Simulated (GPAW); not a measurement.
ZrSe2:

```xyz
3
Lattice="3.7980 0.0000 0.0000 -1.8990 3.2892 0.0000 0.0000 0.0000 6.1920" Properties=species:S:1:pos:R:3 pbc="T T T"
Zr    0.0000    0.0000    0.0000
Se    1.8990    1.0964    4.6440
Se    0.0000    2.1928    1.5480
```

```yaml
Program: GPAW 26.7.0
Task: relaxation of cell and atoms
Functional: PBE
Dispersion: D3(BJ)
Potentials_or_basis: GPAW PAW data sets (gpaw-data 1.2.1)
Cutoff: 600 eV
Basis: pw
k_mesh: 8 × 8 × 5
Occupations: fermi-dirac, width 0.05 eV
Spin: no spin polarisation
```

At the start: pressure -0.8 GPa; volume 25.78 Å³/atom.

Problem. Where does the relaxation end?

Solution. Over 35 steps the energy falls by 11.1 meV/atom and the volume is 24.18 Å³/atom (-6.2 %); space group P-3m1 (No. 164, to 0.05 Å).

The path:
```tsv
step	energy change (eV)	largest force (eV/Å)	pressure (GPa)	volume (Å³)
1	0.0000	0.2732	-0.76	77.35
2	-0.0023	0.2549	-0.79	77.26
3	-0.0065	0.2208	-0.82	77.06
4	-0.0118	0.1757	-0.85	76.77
5	-0.0173	0.1265	-0.83	76.36
6	-0.0220	0.0811	-0.74	75.83
7	-0.0255	0.0470	-0.56	75.20
8	-0.0273	0.0285	-0.28	74.48
9	-0.0277	0.0212	0.07	73.69
10	-0.0278	0.0209	0.06	73.69
11	-0.0279	0.0205	0.05	73.69
12	-0.0282	0.0199	0.04	73.70
13	-0.0285	0.0192	0.01	73.71
14	-0.0288	0.0187	-0.01	73.71
15	-0.0292	0.0184	-0.03	73.72
16	-0.0296	0.0185	-0.06	73.72
17	-0.0301	0.0193	-0.08	73.72
18	-0.0306	0.0209	-0.11	73.71
19	-0.0312	0.0237	-0.13	73.69
20	-0.0317	0.0275	-0.14	73.65
21	-0.0322	0.0319	-0.15	73.58
22	-0.0327	0.0353	-0.14	73.48
23	-0.0330	0.0355	-0.13	73.34
24	-0.0332	0.0302	-0.12	73.15
25	-0.0333	0.0186	-0.09	72.91
26	-0.0332	0.0023	-0.05	72.63
27	-0.0332	0.0024	-0.05	72.63
28	-0.0332	0.0024	-0.04	72.62
29	-0.0332	0.0024	-0.04	72.61
30	-0.0333	0.0022	-0.03	72.60
31	-0.0333	0.0018	-0.02	72.59
32	-0.0333	0.0012	-0.01	72.58
33	-0.0333	0.0003	0.00	72.57
34	-0.0333	0.0011	0.01	72.56
35	-0.0333	0.0030	0.02	72.55
```

Final structure:
```
Zr Se
1.0
     3.73362    0.00000    0.00000
    -1.86681    3.23341    0.00000
     0.00000    0.00000    6.00980
Zr Se
1 2
Direct
  0.00000 0.00000 0.00000
  0.66667 0.33333 0.73442
  0.33333 0.66667 0.26558
```

Caveat: the real-space grid changes only in steps as the cell moves.

Cost: the PBE+D3(BJ) cell relaxation behind this (3 atoms in its input) needed 16 min of wall time on one thread of Intel Xeon Platinum 8488C (Sapphire Rapids). The host was shared, so the time is rough.
